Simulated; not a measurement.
**TiO2 (Anatase): independent-particle optics**

How does TiO2 (Anatase) absorb light if electrons and holes don't interact? The runs, in order: HSE06 for the gap; optics with PBE on 8×8×8; optics with r2SCAN on 8×8×8; optics with PBE and scissors to the HSE06 gap on 8×8×8.

Computed with an electronic-structure code (plane waves, PAW; no local fields, no excitons, unless a step's input says otherwise).

## (1) Starting point

The structure is tetragonal, space group I4_1/amd (No. 141). Conventional cell: a = 3.778 Å, b = 3.778 Å, c = 9.583 Å, α = 90.00°, β = 90.00°, γ = 90.00°. Ti (site symmetry -4m2) is surrounded by 6 O at 1.93 to 1.99 Å. O (site symmetry 2mm) has 3 Ti at 1.93 to 1.99 Å as nearest neighbours.

Coordinates:

```
CELL_PARAMETERS angstrom
-1.88890 1.88890 4.79172
1.88890 -1.88890 4.79172
1.88890 1.88890 -4.79172
ATOMIC_POSITIONS crystal
Ti 0.00000 0.00000 0.00000
Ti 0.75000 0.25000 0.50000
O 0.20729 0.20729 0.00000
O 0.95729 0.45729 0.50000
O 0.54271 0.04271 0.50000
O 0.79271 0.79271 0.00000
```

Cell and atoms come from an earlier r2SCAN relaxation. No spin polarisation is used; should the compound be magnetic, its bands and low-energy spectrum would differ.

## (2) The gap to aim at

The input, input.yaml:

```yaml
crystal:
  lattice:
    - [-1.8888993355, 1.8888993355, 4.7917223787]
    - [1.8888993355, -1.8888993355, 4.7917223787]
    - [1.8888993355, 1.8888993355, -4.7917223787]
  atoms:
    - { symbol: Ti, position: [0.0, 0.0, 0.0] }
    - { symbol: Ti, position: [0.75, 0.25, 0.5] }
    - { symbol: O, position: [0.2072852706, 0.2072852706, 0.0] }
    - { symbol: O, position: [0.9572852706, 0.4572852706, 0.5] }
    - { symbol: O, position: [0.5427147294, 0.0427147294, 0.5] }
    - { symbol: O, position: [0.7927147294, 0.7927147294, 0.0] }
kpoints:
  mp_grid: { grid: [4, 4, 4] }
  band_path:
    path:
      - [0.0, 0.0, 0.0]
      - [0.0, 0.0, 0.5]
      - [0.25, 0.25, 0.25]
      - [0.0, 0.5, 0.0]
      - [0.5, 0.5, -0.5]
      - [0.2888485076, 0.7111514924, -0.2888485076]
      - [-0.2888485076, 0.2888485076, 0.2888485076]
      - [-0.0776970153, 0.0776970153, 0.5]
      - [0.5, 0.5, -0.0776970153]
      - [0.0, 0.0, 0.4375]
      - [0.3, 0.3, -0.3]
    npoints: 1
hamiltonian:
  xc: hse06
scf:
  occupations: { method: fixed }
  n_extra_bands: 5
output:
  forces: true
  stress: true
  eigenvalues: true
```

Launch:

```bash
dft run input.yaml --threads 4 --pin off --max-ram 5529MiB --backend cpu --events-out ev --progress --plain --runs-dir out
```

The runs that follow: Optics, PBE; Optics, r2SCAN; Optics, PBE with a scissors shift.

**Question.** What will the summary of the whole plan be? Wanted: ε∞, PBE; ε∞, r2SCAN; tallest peak of ε₂, PBE; tallest peak of ε₂, r2SCAN; HSE06 direct gap.

**Answer**, as computed:

| quantity | value |
| --- | --- |
| ε∞, PBE | 6.93 (xx, yy), 6.54 (zz) |
| ε∞, r2SCAN | 6.14 (xx, yy), 5.87 (zz) |
| ε∞, PBE + 1.52 eV scissors | 5.65 (xx, yy), 5.42 (zz) |
| tallest peak of ε₂, PBE | 11.2 at 4.20 eV |
| tallest peak of ε₂, r2SCAN | 10.1 at 4.60 eV |
| tallest peak of ε₂, PBE + 1.52 eV scissors | 11.1 at 5.75 eV |
| HSE06 direct gap | 3.99 eV |

**Reading.** From PBE to PBE + 1.52 eV scissors the direct gap grows from 2.47 to 3.99 eV, and ε∞ goes from 6.80 to 5.57 (mean of the axes): a wider gap screens less. The response is anisotropic: with PBE ε∞ is 6.93 (xx, yy), 6.54 (zz). Local fields and excitons are left out: both change ε∞, and without excitons the onset lacks its lines.

**Sources of the measured values.**

**Q: What are the cell and the bond lengths?**

A: Anatase is tetragonal, space group I4₁/amd, with compiled cell edges a = 3.7842 Å and c = 9.5146 Å [6]. A compiled EXAFS result, taken at the Ti K edge, puts the six nearest oxygens at an average of 1.97 Å from titanium [7]; the shell in fact consists of four shorter and two slightly longer bonds. The handbook density of 3.84 g/cm³ [8] is a little over 1% below what this cell implies for stoichiometric TiO₂. The density therefore suits a rough check only.

**Q: Where does direct optical absorption set in?**

A: Ellipsometry at 20 K on an undoped single crystal shows a sharp peak at 3.79 eV for light polarized perpendicular to c, with an Urbach tail below it, and a broader feature at 4.61 eV [5]. For light polarized along c the peak is at 4.13 eV [5]. The 3.79 and 4.13 eV peaks stay in place in a crystal n-doped to 2 × 10¹⁹ cm⁻³ [5]. The source reports strongly bound excitons in anatase [5], so the 3.79 eV peak is not the direct quasiparticle gap, which lies higher by roughly 0.2 eV. The smallest gap is indirect and lies below the peak.

**Q: Where are the Raman lines?**

A: In a commercial powder with crystallites of about 200 nm, excited at 514.5 nm, the Eg modes are at 143.0 (at 298 K), 197.8 and 638.4 cm⁻¹, and the lower B1g mode is at 394.8 cm⁻¹, all at room temperature and within ±0.6 cm⁻¹ [2]. A single position, 516.1 cm⁻¹, is given for both A1g and the upper B1g mode [2], so it cannot test the splitting between them.

**Q: How do the infrared modes respond to strain?**

A: Single-crystal values quoted from earlier work put the two transverse Eu modes at 262.0 and 435 cm⁻¹, and the A2u mode at 367 cm⁻¹ [9]. Epitaxial films on (110) NdGaO₃, stretched in the plane and compressed along c, have lower Eu frequencies at room temperature. In a 20 nm film strained by 1.67% along a and 1.44% along b, the lower mode is at 242.7 or 244.6 cm⁻¹, depending on polarization, and the upper one at 425.8 or 424.9 cm⁻¹ [9]. In films of 80 and 100 nm, with strains of 0.8% or less, the lower mode lies between 252.8 and 257.3 cm⁻¹ [9]. The source regards the shifts in these two films as equal within error, and argues from the small Eu shifts that a dramatic softening of the A2u mode is unlikely [9].

**Q: What is its thermochemistry at room temperature?**

A: Compiled values give an enthalpy of formation from the elements of −224.6 kcal/mol at 298.15 K [1], a standard entropy of 49.9 J/(mol K) at 298 K [3] and a heat capacity Cp of 55.3 J/(mol K) at 298.15 K [4]. The enthalpy is too coarse a test for the energy difference between anatase and rutile, which is only a few kJ/mol.

Sources

[1] a printed reference work, on thermochemical properties of inorganic elements and compounds
[2] "Contactless Temperature Sensing at the Microscale Based on Titanium Dioxide Raman Thermometry" (2021, doi:10.3390/bios11040102)
[3] a printed reference work, on thermochemistry of titanium hydride, halides, oxides, carbide, nitride
[4] a printed reference work, on heat capacities of inorganic compounds
[5] "Strongly bound excitons in anatase TiO2 single crystals and nanoparticles" (2016, arXiv:1601.01244)
[6] a printed reference work, on octahedral connectivity and titanium dioxide polymorph structures
[7] a printed reference work, on structure of silica sonogels and aerogels
[8] a printed reference work, on physical properties and thermochemistry of common oxides
[9] "No clear evidence of ferroelectric order in tensile-strained anatase-TiO2 thin films grown on (110) NdGaO3 substrates" (2016, arXiv:1602.02571)

Cost: 4 timed runs behind this (inputs of 6 atoms) needed 30 to 56 s of wall time each, on 4 threads of Arm Neoverse V1. Of these: HSE06 single point, 47 s. The hosts were shared, and the program was a development build.
